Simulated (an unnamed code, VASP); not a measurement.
BP: VASP beside the unnamed code

INCAR

```
SYSTEM = BP
ALGO = Normal ; EDIFF = 1E-7
ENCUT = 520 ; GGA = PE
ISIF = 2 ; ISMEAR = -1
LASPH = .True. ; LCHARG = .True.
LELF = .True. ; LREAL = .False.
LVHAR = .True. ; LWAVE = .False.
NBANDS = 16 ; NELM = 100
PREC = Accurate ; SIGMA = 0.05
```

Contents of KPOINTS:

```
k-points
0
Gamma
  10 10 5
  0 0 0
```

The input POSCAR:

```
BP
1.0
    3.1883156361      0.0000000000      0.0000000000
   -1.5941578181      2.7611623362      0.0000000000
    0.0000000000      0.0000000000      5.2900735300
P B
2 2
Direct
    0.3333333333      0.6666666667      0.3745926600
    0.6666666667      0.3333333333      0.8745926600
    0.3333333333      0.6666666667      0.0004073400
    0.6666666667      0.3333333333      0.5004073400
```

File input.yaml:

```yaml
crystal:
  lattice:
    - [3.1883156361, 0.0, 0.0]
    - [-1.5941578181, 2.7611623362, 0.0]
    - [0.0, 0.0, 5.29007353]
  atoms:
    - { symbol: P, position: [0.3333333333, 0.6666666667, 0.37459266] }
    - { symbol: P, position: [0.6666666667, 0.3333333333, 0.87459266] }
    - { symbol: B, position: [0.3333333333, 0.6666666667, 0.00040734] }
    - { symbol: B, position: [0.6666666667, 0.3333333333, 0.50040734] }
hamiltonian:
  xc: pbe
  pseudopotentials: { kind: paw }
kpoints:
  mp_grid: { grid: [10, 10, 5] }
scf:
  occupations: { method: fermi_dirac, width: 0.05 }
output:
  forces: true
  stress: true
  eigenvalues: true
```

Measurements of this composition are mostly on another form, of space group No. 216.

Alike in both runs: task single point; functional PBE; k mesh 10 × 10 × 5; occupations fermi-dirac, width 0.05 eV; no spin polarisation.

```csv
,VASP,unnamed code
version,VASP 6.6.1,unnamed code
potentials or method,"VASP PAW PBE potentials, release 64 (P, B)",unnamed-code PAW
plane-wave cutoff (eV),520,420
valence electrons in the cell,16,16
```

```csv
,VASP,unnamed code,unnamed code less VASP
gap on the k mesh at the Fermi level (eV),1.16,1.17,+0.006
least direct gap on the mesh (eV),2.74,2.75,+0.005
pressure (GPa),1.4,1.7,+0.24
largest component of the traceless stress (GPa),0.18,0.17,-0.009
```

With one functional, cell and mesh, what is left measures potentials, basis and numerics.

Caveats: an odd mesh through Γ misses points on the zone boundary, where band edges often lie (VASP); odd divisions of the mesh miss points on the zone boundary, where band edges often lie, so the gap on the mesh can be too wide (unnamed code).

Run times:

- unnamed code: 1 s of wall time on 2 threads of an Arm Neoverse V2, started by `dft run input.yaml --threads 2 --pin off --max-ram 5120MiB --backend cpu --events-out ev --progress --plain --runs-dir out`.

Each time is that of a single run on a shared host, so it is rough. A run may also have computed things that aren't shown. The unnamed code was a development build.
